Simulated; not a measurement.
Input and command of a calculation (plane waves; scalar-relativistic PAW potentials unless the input names others):

```yaml
crystal:
  lattice:
    - [2.474513116, 0.0, 0.0]
    - [-1.237256558, 2.1429912205, 0.0]
    - [0.0, 0.0, 4.0033141831]
  atoms:
    - { symbol: Co, position: [0.6666666667, 0.3333333333, 0.25], spin: 1.84 }
    - { symbol: Co, position: [0.3333333333, 0.6666666667, 0.75], spin: 1.84 }
basis:
  ecutwfc: 420
kpoints:
  mp_grid: { grid: [18, 18, 10] }
hamiltonian:
  xc: pbe
scf:
  occupations: { method: gaussian, width: 0.1 }
  conv_thr: 0.3
  max_iter: 50
output:
  forces: true
  eigenvalues: true
  stress: true
magnetization:
  spin_polarized: true
```

```bash
dft run input.yaml --threads 1 --pin off --max-ram 2560MiB --backend cpu --events-out ev --progress --plain --runs-dir out
```

Question: What is wrong with this input?

Answer: The program refuses it, because of a keyword of another program (scf.conv_thr: not typed → 0.3). Without that key it is accepted.

Abridged log:
```
Error: YAML parse error: error: line 17 column 3: unknown field `conv_thr`, expected one of max_iter, algorithm, n_extra_bands, self_checks, convergence, lower_state_search, omitted_lower_state_checks, lower_solution_reach, mixing, occupations, eigensolver, initial_density, exx
  --> <input>:17:3
   |
15 | scf:
16 |   occupations: { method: gaussian, width: 0.1 }
17 |   conv_thr: 0.3
   |   ^ unknown field `conv_thr`, expected one of max_iter, algorithm, n_extra_bands, self_checks, convergence, lower_state_search, omitted_lower_state_checks, lower_solution_reach, mixing, occupations, eigensolver, initial_density, exx
18 |   max_iter: 50
19 | output:
   |
```